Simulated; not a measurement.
**Ideal shear of a crystal plane in HBr**

Computed with DFT PBEsol, scalar-relativistic, plane waves, PAW. The runs took a 420 eV cutoff, a Γ-centred 6×6×3 mesh and Gaussian smearing (0.05 eV). No spin polarisation. Energies are free energies at this smearing, counted from the undisturbed cell; pressure is positive in compression.

Reference structure (relaxed at this level; it needn't be the usual structure):

```xyz
8
Lattice="-3.2980 2.6544 0.0000 -3.2980 -2.6544 0.0000 0.0000 0.0000 10.3921" Properties=species:S:1:pos:R:3 pbc="T T T"
H    -3.2980   -2.4440    3.3616
H    -3.2980   -2.4440    8.5577
H    -3.2980    2.4440    0.7636
H    -3.2980    2.4440    5.9596
Br   -3.2980   -1.3964    9.6286
Br   -3.2980   -1.3964    4.4325
Br   -3.2980    1.3964    1.8345
Br   -3.2980    1.3964    7.0305
```

The cell holds molecules and no dispersion correction was added, so their binding is poorly described.

The cut lies on the cell's a–b face, a (0 0 -1) plane (indices in the standard cell, whose axes needn't be the Cartesian ones shown) of area 17.51 Å², between layers 1.53 Å apart. Vector c is tilted by f times 1·a − 1·b (length 5.309 Å) with the atoms' Cartesian places fixed: one unrelaxed fault a cell. The traction is dγ/du, the slope of γ against the slip u in Å.

```
     f  γ (mJ/m²) traction (GPa)
0.0000          0             0.0
0.1000        198             8.6
0.2000        946            18.3
0.3000       1825            11.5
0.4000       1998            -4.4
0.5000       1548           -10.5
0.6000        998            -9.7
0.7000        551            -6.9
0.8000        264            -4.1
0.9000         88            -2.7
```

Question: Read off the first barrier and the stress needed to climb it, and compare with Frenkel's sinusoid.

Answer: The traction changes sign between f = 0.300 and 0.400, so by linear interpolation the first maximum lies at f = 0.372, a slip of 1.98 Å, with γ ≈ 2034 mJ/m², which stands in for the unstable fault energy γ_us, and the steepest sampled slope before it is 18.3 GPa. A sinusoid γ = γ_us sin²(πu/λ) with its maximum there has λ = 3.95 Å and a largest slope πγ_us/λ = 16.2 GPa (1 mJ/m² per Å = 0.01 GPa).

Question: Is there a metastable fault on this line?

Answer: Apart from points where γ returns to about zero, no local minimum shows among the samples, so at this sampling the line offers no fault for a dislocation to split on; a fault can still lie off the line.

The cut is rigid; relaxing the faces lowers these energies and usually the stresses.

Cost: 10 runs of about 0.67 core-minutes in all, on AMD EPYC 9R45 (Zen 5) (shared hosts).